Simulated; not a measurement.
# LaNi4B: the cost of one run

Program: an electronic-structure code. Level of theory: DFT r²SCAN, scalar-relativistic, plane waves, PAW (the target; the first runs use scalar-relativistic PBE). These are calculated values, not measurements.

3 further runs of the same task are left out: 1 that didn't finish, 2 set aside as unsound or not needed.

## (1) The starting structure

Symmetry: P6/mmm, No. 191, hexagonal system. The conventional cell has a = 5.249 Å, b = 5.249 Å, c = 7.059 Å, α = 90.00°, β = 90.00°, γ = 120.00°. La (site symmetry 6/mmm) is surrounded by 6 B at 3.03 Å and 12 Ni at 3.14 Å. Around La (site symmetry 6/mmm) lie 18 Ni at 3.03 to 3.19 Å. Ni (site symmetry 2mm) is surrounded by 2 B at 2.29 Å and 6 Ni at 2.36 to 2.62 Å. Ni (site symmetry -6m2) has 6 Ni at 2.36 Å as nearest neighbours. B (site symmetry -6m2) is surrounded by 6 Ni at 2.29 Å and 3 La at 3.03 Å.

As a file:

```
CELL_PARAMETERS angstrom
5.24907 0.00000 0.00000
-2.62453 4.54583 0.00000
0.00000 0.00000 7.05900
ATOMIC_POSITIONS crystal
La 0.00000 0.00000 0.50000
La 0.00000 0.00000 0.00000
Ni 0.50000 0.00000 0.25600
Ni 0.50000 0.50000 0.25600
Ni 0.00000 0.50000 0.25600
Ni 0.00000 0.50000 0.74400
Ni 0.50000 0.50000 0.74400
Ni 0.50000 0.00000 0.74400
Ni 0.33333 0.66667 0.00000
Ni 0.66667 0.33333 0.00000
B 0.33333 0.66667 0.50000
B 0.66667 0.33333 0.50000
```

The moments start at Ni 0.80 μB.

## (2) Relaxing cell and atoms (PBE, 4×4×4 mesh)

input.yaml reads:

```yaml
crystal:
  lattice:
    - [5.2490671036, 0.0, 0.0]
    - [-2.6245335518, 4.5458254578, 0.0]
    - [0.0, 0.0, 7.0590043578]
  atoms:
    - { symbol: La, position: [0.0, 0.0, 0.5] }
    - { symbol: La, position: [0.0, 0.0, 0.0] }
    - { symbol: Ni, position: [0.5, 0.0, 0.256], spin: 0.8 }
    - { symbol: Ni, position: [0.5, 0.5, 0.256], spin: 0.8 }
    - { symbol: Ni, position: [0.0, 0.5, 0.256], spin: 0.8 }
    - { symbol: Ni, position: [0.0, 0.5, 0.744], spin: 0.8 }
    - { symbol: Ni, position: [0.5, 0.5, 0.744], spin: 0.8 }
    - { symbol: Ni, position: [0.5, 0.0, 0.744], spin: 0.8 }
    - { symbol: Ni, position: [0.3333333333, 0.6666666667, 0.0], spin: 0.8 }
    - { symbol: Ni, position: [0.6666666667, 0.3333333333, 0.0], spin: 0.8 }
    - { symbol: B, position: [0.3333333333, 0.6666666667, 0.5] }
    - { symbol: B, position: [0.6666666667, 0.3333333333, 0.5] }
basis:
  ecutwfc: 420
  ecutrho_ratio: 4
kpoints:
  mp_grid: { grid: [4, 4, 4] }
hamiltonian:
  xc: pbe
scf:
  occupations: { method: gaussian, width: 0.05 }
output:
  forces: true
  stress: true
  eigenvalues: true
  populations: true
magnetization:
  spin_polarized: true
relax:
  f_tol: 0.03
  max_steps: 60
  cell: { stress_tol: 0.3 }
```

The run is started by

```console
$ dft run input.yaml --threads 4 --pin off --max-ram 8192MiB --backend cpu --events-out ev --progress --plain --runs-dir out
```

What time and memory should one allow on 4 threads of AMD EPYC 9B45 (Zen 5), shared host?

About 24 s, with a peak of 1 GiB.
